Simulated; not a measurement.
MgNi3C:

```xyz
5
Lattice="3.8089 0.0000 0.0000 0.0000 3.8089 0.0000 0.0000 0.0000 3.8089" Properties=species:S:1:pos:R:3 pbc="T T T"
Ni    1.9044    1.9044    0.0000
Ni    1.9044    0.0000    1.9044
Ni    0.0000    1.9044    1.9044
Mg    0.0000    0.0000    0.0000
C     1.9044    1.9044    1.9044
```

Base run:

| Property | Result |
| --- | --- |
| Program | unnamed code |
| Functional | PBEsol |
| Potentials or basis | built-in PAW |
| Cutoff | 420 eV (not typed: the program's choice for these potentials) |
| k mesh | 7 × 7 × 7 |
| Occupations | gaussian, width 0.02 eV |
| Spin | collinear spin, ferromagnetic start |
| Starting moments | [1.0, 1.0, 1.0, 0.0, 0.0] μB |

Its results: band gap on the k mesh none (metal or under the smearing width); pressure -5.3 GPa; net moment 0.00 μB per cell.

Q: The run is repeated on the same cell with these changes: functional from PBEsol to PBE; occupations from gaussian, width 0.02 eV to gaussian, width 0.015 eV. What comes out?

A: Band gap on the k mesh none (metal or under the smearing width); pressure 1.3 GPa; net moment 0.00 μB per cell.

Caveats: the starting moments weren't kept; the PAW data sets come from PBE, with cores solved anew for the run's functional, which leaves a small shift of forces and pressure (some runs).

Wall time of the runs with 5 atoms in the input: PBE single point, 3.2 s on 2 threads of Intel Xeon 6975P-C (Granite Rapids); PBEsol single point, 7.4 s on 2 threads of Arm Neoverse V1. Each time covers all that its run computed. The hosts were shared, and the program was a development build.
